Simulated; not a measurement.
HfPt (Pm-3m), two-dimensional strain map

The calculation used DFT PBEsol, scalar-relativistic, plane waves, PAW. Settings: plane waves to 420 eV, k-mesh 14×14×14 (Γ-centred), Gaussian smearing 0.15 eV. Spin–orbit coupling is left out, which can shift energies with elements as heavy as these. No spin polarisation. Energies are free energies at this smearing, counted from the undisturbed cell; pressure is positive in compression.

The undisturbed cell (as given, not relaxed at this level; it stands at 13.1 GPa, and it needn't be the usual structure):

```
Hf Pt
1.0
     3.23000    0.00000    0.00000
     0.00000    3.23000    0.00000
     0.00000    0.00000    3.23000
Hf Pt
1 1
Direct
  0.00000 0.00000 0.00000
  0.50000 0.50000 0.50000
```

The cell is strained by p along both x and y and by q along z, fractional coordinates fixed. Points are written (p, q). At 13 GPa the given cell is far from its own equilibrium, so these figures belong to a strongly strained crystal.

Energy above the undisturbed cell in meV/atom (a dash: not computed):

```csv
p \ q,-0.030,0.000,0.030
-0.030,?,131.5,56.3
0.000,?,0.0,-28.8
0.030,-26.0,-38.2,–
```

Question: Fill in the withheld energies.

Answer: (-0.030, -0.030): 236.6; (0.000, -0.030): 53.8.

Timing: 8 of the runs behind this (PBEsol single point; inputs of 2 atoms) took 4.6 to 11 s of wall time each (median 10 s), on one thread (processor not recorded). The program was a development build.
